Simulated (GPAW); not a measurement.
Runs of GPAW 26.7.0 on MgS (Niningerite). Symmetry: Fm-3m, No. 225, cubic system. Conventional cell: a = 5.203 Å, b = 5.203 Å, c = 5.203 Å, α = 90.00°, β = 90.00°, γ = 90.00°. Around S (site symmetry m-3m) lie 6 Mg at 2.60 Å. Around Mg (site symmetry m-3m) lie 6 S at 2.60 Å. 

```tsv
task	level	potentials or basis	cell	k mesh	cutoff (eV)	smearing	maxiter	optimizer	fmax	max steps	target pressure	gap on the mesh (eV)	pressure (GPa)
relaxation of cell and atoms	PBEsol	PAW data sets generated in the run's folder for this functional, pw	relaxed to 10 GPa	9 × 9 × 9	800	fermi-dirac 0.05 eV	150	BFGS	0.02 eV/Å	60	10 GPa	3.07	9.9
relaxation of cell and atoms	PBEsol	PAW data sets generated in the run's folder for this functional, pw	relaxed to 20 GPa	9 × 9 × 9	800	fermi-dirac 0.05 eV	150	BFGS	0.02 eV/Å	60	20 GPa	3.21	20.0
electron localisation function	LDA	the program's PAW data sets (release 1.2.1) made for this functional, other valence, pw	as given	5 × 5 × 5	680	fermi-dirac 0.01 eV	150	-	-	-	-	2.92	(a)
band structure	r2SCAN	GPAW PAW data sets (gpaw-data 1.2.1), pw	as given	9 × 9 × 9	800	fermi-dirac 0.05 eV	150	-	-	-	-	(d)	(b)
relaxation of cell and atoms	PBEsol	PAW data sets generated in the run's folder for this functional, pw	relaxed to 2 GPa	9 × 9 × 9	800	fermi-dirac 0.05 eV	150	BFGS	0.02 eV/Å	60	2 GPa	2.92	2.1
single point	AM05	PAW data sets generated in the run's folder for this functional, pw	as given	7 × 7 × 7	600	fermi-dirac 0.05 eV	120	-	-	-	-	(c)	-0.7
relaxation of cell and atoms	PBEsol	PAW data sets generated in the run's folder for this functional, pw	relaxed to 5 GPa	9 × 9 × 9	800	fermi-dirac 0.05 eV	150	BFGS	0.02 eV/Å	60	5 GPa	2.98	5.0
band structure	LDA	the program's PAW data sets (release 1.2.1) made for this functional, pw	as given	7 × 7 × 7	800	fermi-dirac 0.05 eV	150	-	-	-	-	2.78	-3.3
single point	TB-mBJ	GPAW PAW data sets for LDA (gpaw-data 1.2.1), pw	as given	10 × 10 × 10	800	fermi-dirac 0.05 eV	150	-	-	-	-	3.88	-
```

Alike in all rows: no spin polarisation.

**Question.** Fill in the values left out.

**Answer.** (a) -2.3; (b) 0.1; (c) 2.97; (d) 3.62.

Caveats: an odd mesh through Γ misses points on the zone boundary, where band edges often lie (some runs); the real-space grid changes only in steps as the cell moves (some runs); the cutoff is short for stress and forces, so pressures can be off by a GPa or more (some runs); the PAW data sets were made with another functional, which shifts forces and pressure a little (some runs); the mesh misses the band edges, which the band path finds closer together (some runs); a model potential gives levels but no total energy (some runs).

The runs don't all hold the same shells in valence.

Runs at the PBE level aren't shown here.

Run times: 9 timed runs behind this (inputs of 2 atoms) took 4.7 s to 5.7 min of wall time each (median 54 s), on one thread of various AMD EPYC, Arm Neoverse and Intel Xeon processors. For example: AM05 single point, 8.6 s; LDA band structure, 13 s; PBEsol cell relaxation (4 runs), 42 to 68 s each; TB-mBJ single point, 71 s; r2SCAN band structure, 5.7 min. This isn't a like-for-like benchmark. The hosts were shared with other jobs, which can slow a run.
